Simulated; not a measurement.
⁴⁷Ti nuclear quadrupole resonance in Ba₆Y₂Ti₄O₁₇

Cell: a computed structure from the Materials Project (it need not be an observed phase), taken as it stands.

Space group P6_3/mmc (No. 194); a = 6.0023, c = 30.0197 Å, γ = 120.00°.

| site | Wyckoff | site symmetry | x | y | z |
| --- | --- | --- | --- | --- | --- |
| Ba1 | 4f | 3m. | 0.3333 | 0.6667 | 0.3155 |
| Ba3 | 4f | 3m. | 0.3333 | 0.6667 | 0.9104 |
| Ba7 | 2a | -3m. | 0.0000 | 0.0000 | 0.0000 |
| Ba10 | 2b | -6m2 | 0.0000 | 0.0000 | 0.7500 |
| Y | 4e | 3m. | 0.0000 | 0.0000 | 0.1269 |
| Ti17 | 4f | 3m. | 0.3333 | 0.6667 | 0.7962 |
| Ti21 | 4f | 3m. | 0.3333 | 0.6667 | 0.0547 |
| O25 | 6h | mm2 | 0.9632 | 0.4816 | 0.2500 |
| O31 | 12k | .m. | 0.1758 | 0.8242 | 0.8303 |
| O43 | 12k | .m. | 0.8318 | 0.1682 | 0.9226 |
| O49 | 4f | 3m. | 0.6667 | 0.3333 | 0.4956 |

One atom of each set is listed.

The numbers come from a DFT calculation (PBE, plane waves and PAW, scalar-relativistic, 420 eV cutoff, Γ-centred 4×4×1 k-points, Fermi–Dirac smearing 0.02 eV).

⁴⁷Ti: I = 5/2, Q = 302.0 mb (year-2017 value). Static lattice, zero field.

Task: Predict the zero-field ⁴⁷Ti lines of each site.

Result: For I = 5/2 and η = 0 the lines are 3|C_Q|/20 and twice that; η pulls their ratio below 2.

```csv
site,atoms,V_zz (10²¹ V/m²),C_Q (MHz),η,line frequencies (MHz)
Ti17,4,-0.61,-4.47,0.00,"0.671, 1.34"
Ti21,4,-3.08,-22.5,0.00,"3.37, 6.75"
```

Task: And for ⁴⁹Ti (I = 7/2, Q = 247.0 mb) on Ti21?

Result: C_Q scales with Q to -18.4 MHz, with lines at 1.31, 2.63, 3.94 MHz.

An axis of threefold or higher order runs through Ti17 and Ti21, so V_zz lies along it and η is zero.

The run took 78 s of wall time (78 s of CPU time) and 2.2 GiB at its peak, on 1 thread of Intel Xeon Gold 6455B (Sapphire Rapids) (x86_64; 16 cores open to the job, memory cap 3.0 GiB, no GPU), a shared host with a load of 0.3 a core.
